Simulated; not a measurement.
# AlPt: one cell under several functionals

Aim: hold the geometry of AlPt and change the functional (LDA, PBEsol, PBE), with LAPW and PAW, to see how pressure and electronic structure move. Some runs scale the volume too.

Program: an electronic-structure code. Level of theory: DFT, scalar-relativistic, functionals as named in each step. These are calculated values, not measurements.

## Step 1: The starting structure

Symmetry: Pm-3m, No. 221, cubic system. The conventional cell has a = 3.092 Å, b = 3.092 Å, c = 3.092 Å, α = 90.00°, β = 90.00°, γ = 90.00°. Al (site symmetry m-3m) is surrounded by 8 Pt at 2.68 Å. Pt (site symmetry m-3m) is surrounded by 8 Al at 2.68 Å.

As a file:

```cif
data_structure
_symmetry_space_group_name_H-M 'P 1'
_symmetry_Int_Tables_number 1
_cell_length_a 3.0915
_cell_length_b 3.0915
_cell_length_c 3.0915
_cell_angle_alpha 90.000
_cell_angle_beta 90.000
_cell_angle_gamma 90.000
_cell_volume 29.55
loop_
_atom_site_label
_atom_site_type_symbol
_atom_site_fract_x
_atom_site_fract_y
_atom_site_fract_z
_atom_site_occupancy
Al1 Al 0.00000 0.00000 0.00000 1
Pt1 Pt 0.50000 0.50000 0.50000 1
```

Atoms are numbered in the order of the input: Al1, Pt2.

## Step 2: LDA, LAPW

input.yaml

```yaml
crystal:
  lattice:
    - [3.091546, 0.0, 0.0]
    - [0.0, 3.091546, 0.0]
    - [0.0, 0.0, 3.091546]
  atoms:
    - { symbol: Al, position: [0.0, 0.0, 0.0] }
    - { symbol: Pt, position: [0.5, 0.5, 0.5] }
kpoints:
  mp_grid: { grid: [11, 11, 11] }
  band_path:
    path:
      - [0.0, 0.0, 0.0]
      - [0.0, 0.5, 0.0]
      - [0.5, 0.5, 0.0]
      - [0.0, 0.0, 0.0]
      - [0.5, 0.5, 0.5]
      - [0.0, 0.5, 0.0]
      - [0.5, 0.5, 0.5]
      - [0.5, 0.5, 0.0]
    npoints: 5
scf:
  occupations: { method: fermi_dirac, width: 0.03 }
hamiltonian:
  xc: lda
  pseudopotentials: { kind: all_electron, lapw: { basis_error: 0.001 } }
output:
  forces: true
  stress: true
  eigenvalues: true
```

The program printed, cut to the lines that bear on the results:

```text
LAPW: plane waves up to 7.761 Å⁻¹, error target 1.0e-3 eV per atom; small_component_spin mean_spin; Al in spheres of 1.191 Å, 11 of its electrons in bands, Dirac shells []; Pt in spheres of 1.487 Å, 42 of its electrons in bands, Dirac shells []
[...]
Pseudopotentials: kind: all_electron
Pseudopotential: Al, LAPW, valence charge 11, Koelling and Harmon's equation, gaussian nucleus
Pseudopotential: Pt, LAPW, valence charge 42, Koelling and Harmon's equation, gaussian nucleus
Functional definition: SPW92
[...]
Crystal: 2 atoms, lattice volume = 29.548 Å³
Basis set: ecut = 229.51278647683176 eV, 251 PW (Γ), exchange–correlation at level 2
Bands: 32, of which v1, the nominal top of the filled ones, is band 27 counted from 1 (26 counted from 0)
Symmetry: 48 space group operations
Space group: Pm-3m (ITA 221), of the structure as read, at distance tolerance 3.1e-5 Å
k-points: 56 of 1331
[...]
SCF iter   1: F=—  HF=-507264.802807 eV  |F-HF|=—  |Δ(HF+E_count)|=         —  Δρ=2.36e-2  dr2=9.12e-2  ethr=1.71e-4  ⟨swp⟩=3.0  Hψ=11636  notcnv=0
[...]
the basis was enlarged: its passes take 188.6 KiB over the memory plan, 1 of 1 planned eigensolver slots
[...]
SCF iter  10: F=-507264.304054 eV  HF=-507264.304054 eV  |F-HF|=1.16e-10  |Δ(HF+E_count)|=   2.25e-8  Δρ=1.13e-5  dr2=2.92e-8  ethr=1.16e-9  ⟨swp⟩=2.0  Hψ=5125  notcnv=0
[...]
NSCF: frozen V_eff on 36 k-points
SCF converged after 10 iterations
Free energy (F): -507264.304054 eV
[...]
E sigma→0 (E₀):  -507264.303127 eV
Entropy (-TS):   -0.001853 eV (-0.926 meV/atom)
Fermi energy:    20.495521 eV
[...]
--- Forces (eV/Å), atoms counted from 1 ---
  atom   1  Al    -0.00000000    -0.00000000     0.00000000
  atom   2  Pt     0.00000000     0.00000000    -0.00000000
[...]
--- Stress (GPa, compression-positive) ---
       -9.758197       0.000000       0.000000
        0.000000      -9.758197       0.000000
        0.000000       0.000000      -9.758197
  P = ⅓ Tr σ = -9.7582 GPa (-97.582 kbar)
--- Band table (eV; the first three rows and the last of 56) ---
[...]
```

It took 12 s on 1 thread, shared host.

Read from it: pressure -9.76 GPa; no gap.

## Step 3: LDA, PAW

input.yaml: that of step 2 with these lines changed.

```diff
@@ -25,3 +25,3 @@
   xc: lda
-  pseudopotentials: { kind: all_electron, lapw: { basis_error: 0.001 } }
+  pseudopotentials: { kind: paw }
 output:
@@ -30 +30,2 @@
   eigenvalues: true
+  efg: { contact_densities: true }
```

The program printed, cut to the lines that bear on the results:

```text
Pt: output.efg is read without spin–orbit coupling, which moves field gradients at and beside such atoms by some per cent and up to a factor of two; PAW files take it under magnetization.noncollinear and magnetization.spin_orbit
[...]
Pseudopotentials: kind: paw
Pseudopotential: Al, paw, valence charge 3, recommended cutoff 420 eV (normal)
Pseudopotential: Pt, paw, valence charge 18, recommended cutoff 420 eV (normal)
[... 1 set-up line as earlier in the session ...]
[...]
Crystal: 2 atoms, lattice volume = 29.548 Å³
Basis set: ecut = 420 eV, 587 PW (Γ)
Bands: 15, of which v1, the nominal top of the filled ones, is band 11 counted from 1 (10 counted from 0)
[... 2 set-up lines as earlier in the session ...]
k-points: 56 of 1331
[...]
--- Forces (eV/Å), atoms counted from 1 ---
  atom   1  Al    -0.00000000     0.00000000     0.00000000
  atom   2  Pt     0.00000000    -0.00000000    -0.00000000
[...]
--- Stress (GPa, compression-positive) ---
       -9.807067      -0.000000      -0.000000
       -0.000000      -9.807067       0.000000
       -0.000000       0.000000      -9.807067
  P = ⅓ Tr σ = -9.8071 GPa (-98.071 kbar)
--- PAW observables at the nuclei: V_zz in 10²¹ V/m², potentials from the cell's mean, atoms counted from 1 ---
  atom   1  Al V_zz =    +0.000000   η = 0.0000   by run symmetry: forbidden
            electrostatic potential = -1239.721008 V   contact ρ = 9981.772154 e/Å³
  atom   2  Pt V_zz =    +0.000000   η = 0.0000   by run symmetry: forbidden
            electrostatic potential = -16120.875668 V   contact ρ = 12038616.787165 e/Å³
--- Band table (eV; the first three rows and the last of 56) ---
  k-point 0: bands = ["-82.3644", "-36.4808", "-36.4808", "-36.4808", "5.0710", "11.0328", "11.0328", "13.9778", "13.9778", "13.9778", "20.4347", "20.4347", "20.4347", "25.6654", "25.6654"]
[...]
```

Run time: 2.9 s. Hardware: 1 thread, shared host.

Read from it: pressure -9.81 GPa; no gap.

## Step 4: LDA, LAPW, volume × 1.04

input.yaml

```yaml
crystal:
  lattice:
    - [3.1322289022, 0.0, 0.0]
    - [0.0, 3.1322289022, 0.0]
    - [0.0, 0.0, 3.1322289022]
  atoms:
    - { symbol: Al, position: [0.0, 0.0, 0.0] }
    - { symbol: Pt, position: [0.5, 0.5, 0.5] }
kpoints:
  mp_grid: { grid: [11, 11, 11] }
scf:
  occupations: { method: fermi_dirac, width: 0.03 }
hamiltonian:
  xc: lda
  pseudopotentials: { kind: all_electron, lapw: { basis_error: 0.001 } }
output:
  forces: true
  stress: true
  eigenvalues: true
```

The program printed, cut to the lines that bear on the results:

```text
LAPW: plane waves up to 7.634 Å⁻¹, error target 1.0e-3 eV per atom; small_component_spin mean_spin; Al in spheres of 1.205 Å, 11 of its electrons in bands, Dirac shells []; Pt in spheres of 1.508 Å, 42 of its electrons in bands, Dirac shells []
[...]
[... 4 set-up lines as earlier in the session ...]
[...]
Crystal: 2 atoms, lattice volume = 30.730 Å³
Basis set: ecut = 222.06383326914752 eV, 251 PW (Γ), exchange–correlation at level 2
Bands: 32, of which v1, the nominal top of the filled ones, is band 27 counted from 1 (26 counted from 0)
[... 2 set-up lines as earlier in the session ...]
k-points: 56 of 1331
[...]
the basis was enlarged: its passes take 188.6 KiB over the memory plan, 1 of 1 planned eigensolver slots
[...]
SCF iter  10: F=-507264.209518 eV  HF=-507264.209518 eV  |F-HF|=7.57e-10  |Δ(HF+E_count)|=  4.66e-10  Δρ=1.20e-5  dr2=3.20e-8  ethr=1.82e-9  ⟨swp⟩=2.0  Hψ=5128  notcnv=0
[...]
SCF converged after 10 iterations
Free energy (F): -507264.209518 eV
[...]
E sigma→0 (E₀):  -507264.208450 eV
Entropy (-TS):   -0.002137 eV (-1.068 meV/atom)
Fermi energy:    19.502651 eV
[...]
--- Forces (eV/Å), atoms counted from 1 ---
  atom   1  Al    -0.00000000     0.00000000     0.00000000
  atom   2  Pt     0.00000000     0.00000000    -0.00000000
[...]
--- Stress (GPa, compression-positive) ---
      -15.624082       0.000000       0.000000
        0.000000     -15.624082       0.000000
        0.000000       0.000000     -15.624082
  P = ⅓ Tr σ = -15.6241 GPa (-156.241 kbar)
--- Band table (eV; the first three rows and the last of 56) ---
[...]
```

Run time: 9.7 s. Hardware: 1 thread, shared host.

Result: pressure -15.62 GPa; no gap.

## Step 5: LDA, PAW, volume × 1.04

input.yaml: that of step 4 with these lines changed.

```diff
@@ -14,3 +14,3 @@
   xc: lda
-  pseudopotentials: { kind: all_electron, lapw: { basis_error: 0.001 } }
+  pseudopotentials: { kind: paw }
 output:
@@ -19 +19,2 @@
   eigenvalues: true
+  efg: { contact_densities: true }
```

The program printed, cut to the lines that bear on the results:

```text
Pt: output.efg is read without spin–orbit coupling, which moves field gradients at and beside such atoms by some per cent and up to a factor of two; PAW files take it under magnetization.noncollinear and magnetization.spin_orbit
[...]
[... 4 set-up lines as earlier in the session ...]
[...]
Crystal: 2 atoms, lattice volume = 30.730 Å³
Basis set: ecut = 420 eV, 619 PW (Γ)
Bands: 15, of which v1, the nominal top of the filled ones, is band 11 counted from 1 (10 counted from 0)
[... 2 set-up lines as earlier in the session ...]
k-points: 56 of 1331
[...]
--- Forces (eV/Å), atoms counted from 1 ---
  atom   1  Al    -0.00000000     0.00000000     0.00000000
  atom   2  Pt     0.00000000     0.00000000     0.00000000
[...]
--- Stress (GPa, compression-positive) ---
      -15.681691       0.000000       0.000000
        0.000000     -15.681691       0.000000
        0.000000      -0.000000     -15.681691
  P = ⅓ Tr σ = -15.6817 GPa (-156.817 kbar)
--- PAW observables at the nuclei: V_zz in 10²¹ V/m², potentials from the cell's mean, atoms counted from 1 ---
  atom   1  Al V_zz =    +0.000000   η = 0.0000   by run symmetry: forbidden
            electrostatic potential = -1238.590372 V   contact ρ = 9981.904088 e/Å³
  atom   2  Pt V_zz =    -0.000000   η = 0.0000   by run symmetry: forbidden
            electrostatic potential = -16119.975126 V   contact ρ = 12038602.080163 e/Å³
--- Band table (eV; the first three rows and the last of 56) ---
  k-point 0: bands = ["-83.0658", "-37.1776", "-37.1776", "-37.1776", "4.6047", "10.5016", "10.5016", "13.2559", "13.2559", "13.2559", "19.5446", "19.5446", "19.5446", "24.6300", "24.7088"]
[...]
```

Run time: 2.5 s. Hardware: 1 thread, shared host.

This run gives: pressure -15.68 GPa; no gap.

## Step 6: PBEsol, LAPW

input.yaml

```yaml
crystal:
  lattice:
    - [3.091546, 0.0, 0.0]
    - [0.0, 3.091546, 0.0]
    - [0.0, 0.0, 3.091546]
  atoms:
    - { symbol: Al, position: [0.0, 0.0, 0.0] }
    - { symbol: Pt, position: [0.5, 0.5, 0.5] }
kpoints:
  mp_grid: { grid: [11, 11, 11] }
  band_path:
    path:
      - [0.0, 0.0, 0.0]
      - [0.0, 0.5, 0.0]
      - [0.5, 0.5, 0.0]
      - [0.0, 0.0, 0.0]
      - [0.5, 0.5, 0.5]
      - [0.0, 0.5, 0.0]
      - [0.5, 0.5, 0.5]
      - [0.5, 0.5, 0.0]
    npoints: 5
scf:
  occupations: { method: fermi_dirac, width: 0.03 }
hamiltonian:
  xc: pbesol
  pseudopotentials: { kind: all_electron, lapw: { basis_error: 0.001 } }
output:
  forces: true
  stress: true
  eigenvalues: true
```

The program printed, cut to the lines that bear on the results:

```text
LAPW: plane waves up to 7.757 Å⁻¹, error target 1.0e-3 eV per atom; small_component_spin mean_spin; Al in spheres of 1.190 Å, 11 of its electrons in bands, Dirac shells []; Pt in spheres of 1.488 Å, 42 of its electrons in bands, Dirac shells []
[...]
[... 3 set-up lines as earlier in the session ...]
Functional definition: PBEsol
[...]
Crystal: 2 atoms, lattice volume = 29.548 Å³
Basis set: ecut = 229.27355300318084 eV, 251 PW (Γ), exchange–correlation at level 2
Bands: 32, of which v1, the nominal top of the filled ones, is band 27 counted from 1 (26 counted from 0)
[... 2 set-up lines as earlier in the session ...]
k-points: 56 of 1331
[...]
the basis was enlarged: its passes take 217.9 KiB over the memory plan, 1 of 1 planned eigensolver slots
[...]
SCF iter  10: F=-507414.575513 eV  HF=-507414.575513 eV  |F-HF|=3.43e-9  |Δ(HF+E_count)|=   2.31e-8  Δρ=1.08e-5  dr2=2.94e-8  ethr=1.03e-9  ⟨swp⟩=2.0  Hψ=5125  notcnv=0
[...]
NSCF: frozen V_eff on 36 k-points
SCF converged after 10 iterations
Free energy (F): -507414.575513 eV
[...]
E sigma→0 (E₀):  -507414.574597 eV
Entropy (-TS):   -0.001832 eV (-0.916 meV/atom)
Fermi energy:    20.670418 eV
[...]
--- Forces (eV/Å), atoms counted from 1 ---
  atom   1  Al    -0.00000000    -0.00000000     0.00000000
  atom   2  Pt     0.00000000    -0.00000000     0.00000000
[...]
--- Stress (GPa, compression-positive) ---
       -5.706492       0.000000       0.000000
        0.000000      -5.706492       0.000000
        0.000000       0.000000      -5.706492
  P = ⅓ Tr σ = -5.7065 GPa (-57.065 kbar)
--- Band table (eV; the first three rows and the last of 56) ---
[...]
```

Run time: 12 s. Hardware: 1 thread, shared host.

This run gives: pressure -5.71 GPa; no gap.

## Step 7: PBEsol, PAW

input.yaml: that of step 6 with these lines changed.

```diff
@@ -25,3 +25,3 @@
   xc: pbesol
-  pseudopotentials: { kind: all_electron, lapw: { basis_error: 0.001 } }
+  pseudopotentials: { kind: paw }
 output:
@@ -30 +30,2 @@
   eigenvalues: true
+  efg: { contact_densities: true }
```

The program printed, cut to the lines that bear on the results:

```text
Pt: output.efg is read without spin–orbit coupling, which moves field gradients at and beside such atoms by some per cent and up to a factor of two; PAW files take it under magnetization.noncollinear and magnetization.spin_orbit
[...]
[... 4 set-up lines as earlier in the session ...]
[...]
Crystal: 2 atoms, lattice volume = 29.548 Å³
Basis set: ecut = 420 eV, 587 PW (Γ), exchange–correlation on 48×48×48 points (8 copies of the dense FFT grid, shifted against one another)
Bands: 15, of which v1, the nominal top of the filled ones, is band 11 counted from 1 (10 counted from 0)
[... 2 set-up lines as earlier in the session ...]
k-points: 56 of 1331
[...]
--- Forces (eV/Å), atoms counted from 1 ---
  atom   1  Al    -0.00000000     0.00000000    -0.00000000
  atom   2  Pt     0.00000000     0.00000000     0.00000000
[...]
--- Stress (GPa, compression-positive) ---
       -5.746882       0.000000       0.000000
       -0.000000      -5.746882       0.000000
       -0.000000       0.000000      -5.746882
  P = ⅓ Tr σ = -5.7469 GPa (-57.469 kbar)
--- PAW observables at the nuclei: V_zz in 10²¹ V/m², potentials from the cell's mean, atoms counted from 1 ---
  atom   1  Al V_zz =    +0.000000   η = 0.0000   by run symmetry: forbidden
            electrostatic potential = -1239.504599 V   contact ρ = 10040.083293 e/Å³
  atom   2  Pt V_zz =    -0.000000   η = 0.0000   by run symmetry: forbidden
            electrostatic potential = -16120.709710 V   contact ρ = 12069378.578710 e/Å³
--- Band table (eV; the first three rows and the last of 56) ---
  k-point 0: bands = ["-82.1083", "-36.2890", "-36.2890", "-36.2890", "5.2313", "11.1954", "11.1954", "14.1609", "14.1609", "14.1609", "20.6379", "20.6379", "20.6379", "25.7880", "25.7880"]
[...]
```

Wall time 3.1 s (1 thread, shared host).

In short: pressure -5.75 GPa; no gap.

## Step 8: PBEsol, LAPW, volume × 0.96

input.yaml

```yaml
crystal:
  lattice:
    - [3.0497632294, 0.0, 0.0]
    - [0.0, 3.0497632294, 0.0]
    - [0.0, 0.0, 3.0497632294]
  atoms:
    - { symbol: Al, position: [0.0, 0.0, 0.0] }
    - { symbol: Pt, position: [0.5, 0.5, 0.5] }
kpoints:
  mp_grid: { grid: [11, 11, 11] }
scf:
  occupations: { method: fermi_dirac, width: 0.03 }
hamiltonian:
  xc: pbesol
  pseudopotentials: { kind: all_electron, lapw: { basis_error: 0.001 } }
output:
  forces: true
  stress: true
  eigenvalues: true
```

The program printed, cut to the lines that bear on the results:

```text
LAPW: plane waves up to 7.891 Å⁻¹, error target 1.0e-3 eV per atom; small_component_spin mean_spin; Al in spheres of 1.175 Å, 11 of its electrons in bands, Dirac shells []; Pt in spheres of 1.466 Å, 42 of its electrons in bands, Dirac shells []
[...]
[... 4 set-up lines as earlier in the session ...]
[...]
Crystal: 2 atoms, lattice volume = 28.366 Å³
Basis set: ecut = 237.25774893723454 eV, 251 PW (Γ), exchange–correlation at level 2
Bands: 32, of which v1, the nominal top of the filled ones, is band 27 counted from 1 (26 counted from 0)
[... 1 set-up line as earlier in the session ...]
Space group: Pm-3m (ITA 221), of the structure as read, at distance tolerance 3.0e-5 Å
k-points: 56 of 1331
[...]
SCF iter   1: F=—  HF=-507415.132330 eV  |F-HF|=—  |Δ(HF+E_count)|=         —  Δρ=2.70e-2  dr2=1.31e-1  ethr=2.46e-4  ⟨swp⟩=2.9  Hψ=11533  notcnv=0
[...]
the basis was enlarged: its passes take 217.9 KiB over the memory plan, 1 of 1 planned eigensolver slots
[...]
SCF iter   9: F=-507414.589768 eV  HF=-507414.589768 eV  |F-HF|=1.11e-9  |Δ(HF+E_count)|=   3.21e-7  Δρ=9.64e-6  dr2=2.53e-8  ethr=1.18e-9  ⟨swp⟩=2.0  Hψ=5125  notcnv=0
[...]
SCF converged after 9 iterations
Free energy (F): -507414.589768 eV
[...]
E sigma→0 (E₀):  -507414.588845 eV
Entropy (-TS):   -0.001846 eV (-0.923 meV/atom)
Fermi energy:    21.745634 eV
[...]
--- Forces (eV/Å), atoms counted from 1 ---
  atom   1  Al    -0.00000000    -0.00000000    -0.00000000
  atom   2  Pt     0.00000000    -0.00000000    -0.00000000
[...]
--- Stress (GPa, compression-positive) ---
        2.155175      -0.000000       0.000000
       -0.000000       2.155175       0.000000
        0.000000       0.000000       2.155175
  P = ⅓ Tr σ = 2.1552 GPa (21.552 kbar)
--- Band table (eV; the first three rows and the last of 56) ---
[...]
```

Run time: 9.6 s. Hardware: 1 thread, shared host.

Result: pressure 2.16 GPa; no gap.

## Step 9: PBEsol, PAW, volume × 0.96

input.yaml: that of step 8 with these lines changed.

```diff
@@ -14,3 +14,3 @@
   xc: pbesol
-  pseudopotentials: { kind: all_electron, lapw: { basis_error: 0.001 } }
+  pseudopotentials: { kind: paw }
 output:
@@ -19 +19,2 @@
   eigenvalues: true
+  efg: { contact_densities: true }
```

The program printed, cut to the lines that bear on the results:

```text
Pt: output.efg is read without spin–orbit coupling, which moves field gradients at and beside such atoms by some per cent and up to a factor of two; PAW files take it under magnetization.noncollinear and magnetization.spin_orbit
[...]
[... 4 set-up lines as earlier in the session ...]
[...]
Crystal: 2 atoms, lattice volume = 28.366 Å³
Basis set: ecut = 420 eV, 515 PW (Γ), exchange–correlation on 48×48×48 points (8 copies of the dense FFT grid, shifted against one another)
Bands: 15, of which v1, the nominal top of the filled ones, is band 11 counted from 1 (10 counted from 0)
[... 2 set-up lines as earlier in the session ...]
k-points: 56 of 1331
[...]
--- Forces (eV/Å), atoms counted from 1 ---
  atom   1  Al    -0.00000000     0.00000000     0.00000000
  atom   2  Pt     0.00000000     0.00000000     0.00000000
[...]
--- Stress (GPa, compression-positive) ---
        2.130589      -0.000000       0.000000
       -0.000000       2.130589       0.000000
       -0.000000       0.000000       2.130589
  P = ⅓ Tr σ = 2.1306 GPa (21.306 kbar)
--- PAW observables at the nuclei: V_zz in 10²¹ V/m², potentials from the cell's mean, atoms counted from 1 ---
  atom   1  Al V_zz =    +0.000000   η = 0.0000   by run symmetry: forbidden
            electrostatic potential = -1240.732752 V   contact ρ = 10040.027968 e/Å³
  atom   2  Pt V_zz =    -0.000000   η = 0.0000   by run symmetry: forbidden
            electrostatic potential = -16121.690222 V   contact ρ = 12069395.032238 e/Å³
--- Band table (eV; the first three rows and the last of 56) ---
  k-point 0: bands = ["-81.3484", "-35.5338", "-35.5338", "-35.5338", "5.7388", "11.7664", "11.7664", "14.9430", "14.9430", "14.9430", "21.6001", "21.6001", "21.6001", "26.8220", "26.8220"]
[...]
```

It took 2.6 s on 1 thread, shared host.

Read from it: pressure 2.13 GPa; no gap.

## Step 10: PBE, LAPW

input.yaml

```yaml
crystal:
  lattice:
    - [3.091546, 0.0, 0.0]
    - [0.0, 3.091546, 0.0]
    - [0.0, 0.0, 3.091546]
  atoms:
    - { symbol: Al, position: [0.0, 0.0, 0.0] }
    - { symbol: Pt, position: [0.5, 0.5, 0.5] }
kpoints:
  mp_grid: { grid: [11, 11, 11] }
  band_path:
    path:
      - [0.0, 0.0, 0.0]
      - [0.0, 0.5, 0.0]
      - [0.5, 0.5, 0.0]
      - [0.0, 0.0, 0.0]
      - [0.5, 0.5, 0.5]
      - [0.0, 0.5, 0.0]
      - [0.5, 0.5, 0.5]
      - [0.5, 0.5, 0.0]
    npoints: 5
scf:
  occupations: { method: fermi_dirac, width: 0.03 }
hamiltonian:
  xc: pbe
  pseudopotentials: { kind: all_electron, lapw: { basis_error: 0.001 } }
output:
  forces: true
  stress: true
  eigenvalues: true
```

The program printed, cut to the lines that bear on the results:

```text
LAPW: plane waves up to 7.755 Å⁻¹, error target 1.0e-3 eV per atom; small_component_spin mean_spin; Al in spheres of 1.190 Å, 11 of its electrons in bands, Dirac shells []; Pt in spheres of 1.488 Å, 42 of its electrons in bands, Dirac shells []
[...]
[... 3 set-up lines as earlier in the session ...]
Functional definition: PBE
[...]
Crystal: 2 atoms, lattice volume = 29.548 Å³
Basis set: ecut = 229.14072907280206 eV, 251 PW (Γ), exchange–correlation at level 2
Bands: 32, of which v1, the nominal top of the filled ones, is band 27 counted from 1 (26 counted from 0)
[... 2 set-up lines as earlier in the session ...]
k-points: 56 of 1331
[...]
the basis was enlarged: its passes take 271.7 KiB over the memory plan, 1 of 1 planned eigensolver slots
[...]
SCF iter  10: F=-507566.685810 eV  HF=-507566.685810 eV  |F-HF|=3.49e-10  |Δ(HF+E_count)|=   2.95e-8  Δρ=1.02e-5  dr2=2.58e-8  ethr=1.01e-9  ⟨swp⟩=2.0  Hψ=5125  notcnv=0
[...]
NSCF: frozen V_eff on 36 k-points
SCF converged after 10 iterations
Free energy (F): -507566.685810 eV
[...]
E sigma→0 (E₀):  -507566.684898 eV
Entropy (-TS):   -0.001824 eV (-0.912 meV/atom)
Fermi energy:    20.806459 eV
[...]
--- Forces (eV/Å), atoms counted from 1 ---
  atom   1  Al    -0.00000000     0.00000000    -0.00000000
  atom   2  Pt     0.00000000    -0.00000000     0.00000000
[...]
--- Stress (GPa, compression-positive) ---
       -0.223051       0.000000       0.000000
        0.000000      -0.223051       0.000000
        0.000000       0.000000      -0.223051
  P = ⅓ Tr σ = -0.2231 GPa (-2.231 kbar)
--- Band table (eV; the first three rows and the last of 56) ---
[...]
```

It took 12 s on 1 thread, shared host.

Result: pressure -0.22 GPa; no gap.

(Continued in part 2 of 2.)
